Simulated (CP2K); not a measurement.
# TiPd (Pm-3m) in CP2K: settings compared, part 2 of 2

CP2K 2026.2. The steps go on from the part before.

## 3. Band structure, LDA

Contents of tipd_bands.inp:

```
&GLOBAL
  PROJECT tipd_bands
  RUN_TYPE ENERGY_FORCE
  PRINT_LEVEL LOW
&END GLOBAL
&FORCE_EVAL
  METHOD QS
  STRESS_TENSOR ANALYTICAL
  &DFT
    BASIS_SET_FILE_NAME BASIS_MOLOPT_UZH
    POTENTIAL_FILE_NAME GTH_POTENTIALS
    &MGRID
      CUTOFF 500
      REL_CUTOFF 60
      NGRIDS 5
    &END MGRID
    &QS
      METHOD GPW
      EPS_DEFAULT 1.0E-9
    &END QS
    &KPOINTS
      SCHEME MONKHORST-PACK 8 8 8
      GAMMA_CENTERED T
      SYMMETRY T
      SYMMETRY_BACKEND SPGLIB
    &END KPOINTS
    &SCF
      SCF_GUESS ATOMIC
      EPS_SCF 1.0E-6
      MAX_SCF 100
      ADDED_MOS 16
      CHOLESKY OFF
      EPS_EIGVAL 1.0E-7
      &DIAGONALIZATION ON
        ALGORITHM STANDARD
      &END DIAGONALIZATION
      &MIXING ON
        METHOD BROYDEN_MIXING
        ALPHA 0.4
        BETA 1.5
        NBUFFER 8
      &END MIXING
      &SMEAR ON
        METHOD FERMI_DIRAC
        ELECTRONIC_TEMPERATURE [K] 580.226
      &END SMEAR
    &END SCF
    &XC
      &XC_FUNCTIONAL
        &LDA_X
        &END LDA_X
        &LDA_C_PW
        &END LDA_C_PW
      &END XC_FUNCTIONAL
    &END XC
    &PRINT
      &KPOINTS ON
      &END KPOINTS
      &MULLIKEN ON
      &END MULLIKEN
      &MO ON
        ENERGIES T
        OCCUPATION_NUMBERS T
        &EACH
          QS_SCF 0
        &END EACH
        ADD_LAST NUMERIC
      &END MO
      &BAND_STRUCTURE
        FILE_NAME bands.bs
        ADDED_MOS 6
        &KPOINT_SET
          UNITS B_VECTOR
          NPOINTS 8
          SPECIAL_POINT GAMMA 0.00000000 0.00000000 0.00000000
          SPECIAL_POINT X 0.00000000 0.50000000 0.00000000
          SPECIAL_POINT M 0.50000000 0.50000000 0.00000000
          SPECIAL_POINT GAMMA 0.00000000 0.00000000 0.00000000
          SPECIAL_POINT R 0.50000000 0.50000000 0.50000000
          SPECIAL_POINT X 0.00000000 0.50000000 0.00000000
        &END KPOINT_SET
        &KPOINT_SET
          UNITS B_VECTOR
          NPOINTS 8
          SPECIAL_POINT M 0.50000000 0.50000000 0.00000000
          SPECIAL_POINT R 0.50000000 0.50000000 0.50000000
        &END KPOINT_SET
      &END BAND_STRUCTURE
    &END PRINT
  &END DFT
  &SUBSYS
    &CELL
      A 3.1800000000 0.0000000000 0.0000000000
      B 0.0000000000 3.1800000000 0.0000000000
      C 0.0000000000 0.0000000000 3.1800000000
      PERIODIC XYZ
    &END CELL
    &COORD
      SCALED
      Pd  0.0000000000 0.0000000000 0.0000000000
      Ti  0.5000000000 0.5000000000 0.5000000000
    &END COORD
    &KIND Pd
      BASIS_SET TZVP-MOLOPT-PBE-GTH-q18
      POTENTIAL GTH-PADE-q18
    &END KIND
    &KIND Ti
      BASIS_SET TZVP-MOLOPT-PBE-GTH-q12
      POTENTIAL GTH-PADE-q12
    &END KIND
    &PRINT
      &ATOMIC_COORDINATES ON
      &END ATOMIC_COORDINATES
      &CELL ON
      &END CELL
    &END PRINT
  &END SUBSYS
  &PRINT
    &FORCES ON
    &END FORCES
    &STRESS_TENSOR ON
    &END STRESS_TENSOR
  &END PRINT
&END FORCE_EVAL
```

Potentials or basis: GTH_POTENTIALS Pd GTH-PADE-q18, Ti GTH-PADE-q12; TZVP-MOLOPT-PBE-GTH basis.

On the command line:

```
OMP_NUM_THREADS=1 cp2k.psmp -i tipd_bands.inp -o tipd_bands.out
```

tipd_bands.out:

```text

 CP2K| version string:                                       CP2K version 2026.2
 CP2K| Input file name                                            tipd_bands.inp

 GLOBAL| Force Environment number                                              1
 GLOBAL| Basis set file name                                    BASIS_MOLOPT_UZH
 GLOBAL| Potential file name                                      GTH_POTENTIALS
 GLOBAL| MM Potential file name                                     MM_POTENTIAL
 GLOBAL| Coordinate file name                                      __STD_INPUT__
 GLOBAL| Method name                                                        CP2K
 GLOBAL| Project name                                                 tipd_bands
 GLOBAL| Run type                                                   ENERGY_FORCE
 GLOBAL| FFT library                                                       FFTW3
[... 8 lines left out ...]
 GLOBAL| CPU model name                                                  UNKNOWN

 CELL| Volume [angstrom^3]:                                            32.157432
 CELL| Vector a [angstrom]:       3.180     0.000     0.000   |a| =     3.180000
 CELL| Vector b [angstrom]:       0.000     3.180     0.000   |b| =     3.180000
 CELL| Vector c [angstrom]:       0.000     0.000     3.180   |c| =     3.180000
 CELL| Angle (b,c), alpha [degree]:                                    90.000000
 CELL| Angle (a,c), beta  [degree]:                                    90.000000
 CELL| Angle (a,b), gamma [degree]:                                    90.000000
 CELL| Numerically orthorhombic:                                             YES
 CELL| Periodicity                                                           XYZ

 CELL_REF| Volume [angstrom^3]:                                        32.157432
 CELL_REF| Vector a [angstrom     3.180     0.000     0.000   |a| =     3.180000
 CELL_REF| Vector b [angstrom     0.000     3.180     0.000   |b| =     3.180000
 CELL_REF| Vector c [angstrom     0.000     0.000     3.180   |c| =     3.180000
 CELL_REF| Angle (b,c), alpha [degree]:                                90.000000
 CELL_REF| Angle (a,c), beta  [degree]:                                90.000000
 CELL_REF| Angle (a,b), gamma [degree]:                                90.000000
 CELL_REF| Numerically orthorhombic:                                         YES
 CELL_REF| Periodicity                                                       XYZ

[... 9 lines left out ...]

  Total number of            - Atomic kinds:                                   2
                             - Atoms:                                          2
                             - Shell sets:                                     2
[... 135 lines left out ...]
 MO| EIGENVALUES AND OCCUPATION NUMBERS FOR K POINT 1
 MO|
 MO|  Index      Eigenvalue [a.u.]        Eigenvalue [eV]             Occupation
 MO|      1              -2.649090             -72.085414               2.000000
 MO|      2              -1.645526             -44.777035               2.000000
 MO|      3              -1.389362             -37.806449               2.000000
 MO|      4              -1.389362             -37.806449               2.000000
 MO|      5              -1.389335             -37.805737               2.000000
 MO|      6              -0.745093             -20.275002               2.000000
[... 504 lines left out ...]
 MO|     30               1.364234              37.122704               0.000000
 MO|     31               1.444438              39.305154               0.000000
 MO| Sum:                                                              29.996016
 MO| E(Fermi):            0.477663 a.u.         12.997874 eV

 [... the levels of further k-points ...]

 !-----------------------------------------------------------------------------!
                     Mulliken Population Analysis

 #  Atom  Element  Kind  Atomic population                           Net charge
       1     Pd       1         17.893833                              0.106167
       2     Ti       2         12.106167                             -0.106167
 # Total charge                             30.000000                 -0.000000

 !-----------------------------------------------------------------------------!

 KPOINTS| Band Structure Calculation
 KPOINTS| Number of k-point sets                                               2
 KPOINTS| Number of added MOs/bands                                            6
 KPOINTS| Number of k-points in set    1                                      41
 KPOINTS| In units of b-vector [2pi/Bohr]
 KPOINTS| Special point     1       GAMMA     0.000000     0.000000     0.000000
 KPOINTS| Special point     2           X     0.000000     0.500000     0.000000
 KPOINTS| Special point     3           M     0.500000     0.500000     0.000000
 KPOINTS| Special point     4       GAMMA     0.000000     0.000000     0.000000
 KPOINTS| Special point     5           R     0.500000     0.500000     0.500000
 KPOINTS| Special point     6           X     0.000000     0.500000     0.000000
 KPOINTS| Number of k-points in set    2                                       9
 KPOINTS| In units of b-vector [2pi/Bohr]
 KPOINTS| Special point     1           M     0.500000     0.500000     0.000000
 KPOINTS| Special point     2           R     0.500000     0.500000     0.500000

 ENERGY| Total FORCE_EVAL ( QS ) energy [hartree]           -185.162066813457528

 FORCES| Atomic forces [hartree/bohr]
 FORCES|   Atom     x               y               z               |f|
 FORCES|      1 -1.22106040E-09 -1.22095246E-09 -1.22127667E-09   2.11500121E-09
 FORCES|      2 -2.30630439E-11 -2.31667701E-11 -2.28423952E-11   3.98795468E-11
 FORCES| Sum    -1.24412344E-09 -1.24411923E-09 -1.24411907E-09
 FORCES| Total atomic force                                       2.15488005E-09

 STRESS| Analytical stress tensor [bar]
 STRESS|                        x                   y                   z
 STRESS|      x       -1.38882641289E+05  -4.24729236583E-04  -4.20893678520E-04
 STRESS|      y       -4.24729236583E-04  -1.38882658606E+05  -4.28689875134E-04
 STRESS|      z       -4.20893678520E-04  -4.28689875134E-04  -1.38882508637E+05
 STRESS| 1/3 Trace                                            -1.38882602844E+05
 STRESS| Determinant                                          -2.67882005414E+15

 STRESS| Eigenvectors and eigenvalues of the analytical stress tensor [bar]
 STRESS|                        1                   2                   3
 STRESS| Eigenvalues  -1.38882658617E+05  -1.38882641280E+05  -1.38882508634E+05
 STRESS|      x           0.024495641001      0.999694930657     -0.003163730639
 STRESS|      y           0.999695654309     -0.024504676499     -0.002849488630
 STRESS|      z           0.002926145534      0.003092967721      0.999990935570
```

What came out:

| Item | Value |
| --- | --- |
| Free energy | -5038.5161 eV |
| Pressure | -13.9 GPa |
| Band gap on the k mesh | none (metal or under the smearing width) |
| Mulliken charges | Pd +0.11; Ti -0.11 e |

Levels at the corners of the path, in eV from the Fermi level:
```
point  band 12  band 13  band 14  band 15  band 16  band 17  band 18  band 19
    Γ    -2.97    -2.97    -2.97     0.48     0.48     2.15     2.15     2.15
    X    -3.25    -3.25    -2.57    -0.84    -0.52     0.37     0.37     1.53
    M    -3.91    -1.85    -0.69     0.51     0.51     0.89     2.20     2.20
    Γ    -2.97    -2.97    -2.97     0.48     0.48     2.15     2.15     2.15
    R    -1.83    -1.83    -1.68    -1.68    -1.68     2.31     2.31     6.58
    X    -3.25    -3.25    -2.57    -0.84    -0.52     0.37     0.37     1.53
    M    -3.91    -1.85    -0.69     0.51     0.51     0.89     2.20     2.20
    R    -1.83    -1.83    -1.68    -1.68    -1.68     2.31     2.31     6.58
```

Caveat: Mulliken charges move with the basis; the basis of atomic orbitals isn't converged, which shifts pressures, moduli and gaps.
